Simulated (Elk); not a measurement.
An Elk run on NbRu with settings drawn from a wide range, so not all are converged; totals and levels move with the basis, and no second program has checked them. Level of theory: DFT, LDA (Perdew-Zunger), all-electron APW+lo, Dirac cores, scalar-relativistic bands with second-variational spin-orbit coupling in Elk 11.2.3 with local patches. Elk's input is in atomic units.

Command: `OMP_NUM_THREADS=1 elk` The run took 0.02 s on 1 thread of Intel(R) Xeon(R) Platinum 8375C CPU @ 2.90GHz (Ice Lake), on a shared host, peak memory 0.03 GiB.

```
tasks
  0
  110
  115
  21
  33
  43
  53

xctype
  2

rgkmax
  8.5

gmaxvr
  16

lmaxapw
  12

lmaxo
  5

lmaxi
  4

nrmtscf
  1.5

nempty
  4

epspot
  1e-07

epsengy
  0.0001

maxscl
  60

swidth
  0.008

stype
  1

lradstp
  2

mixtype
  3

hmaxvr
  4

tforce
  .false.

lorbcnd
  .true.

autolinengy
  .true.

spinorb
  .true.

sppath
  './'

avec
  5.97650496552 0.00000000000 0.00000000000
  0.00000000000 5.97650496552 0.00000000000
  0.00000000000 0.00000000000 5.97650496552

atoms
  2
  'Nb.in'
  1
  0.000000000000 0.000000000000 0.000000000000   0.000 0.000 0.000
  'Ru.in'
  1
  0.500000000000 0.500000000000 0.500000000000   0.000 0.000 0.000

ngridk
  10 10 10

plot1d
  8 30
  0.0000000000 0.0000000000 0.0000000000
  0.0000000000 0.5000000000 0.0000000000
  0.5000000000 0.5000000000 0.0000000000
  0.0000000000 0.0000000000 0.0000000000
  0.5000000000 0.5000000000 0.5000000000
  0.0000000000 0.5000000000 0.0000000000
  0.5000000000 0.5000000000 0.5000000000
  0.5000000000 0.5000000000 0.0000000000

plot3d
  0 0 0
  1 0 0
  0 1 0
  0 0 1
  16 16 16
```

Muffin-tin radii in the species files: Nb 2.04, Ru 2.04 bohr.

The geometry is COD entry 1523398, unchecked; take it as a test cell. The listed cell was then made from it by scaling, straining or moving an atom.

Task: What does the run give?

Result: It refused before any iteration.
```
Error(init0): requested spin-polarised run with spin-unpolarised
 exchange-correlation functional
```
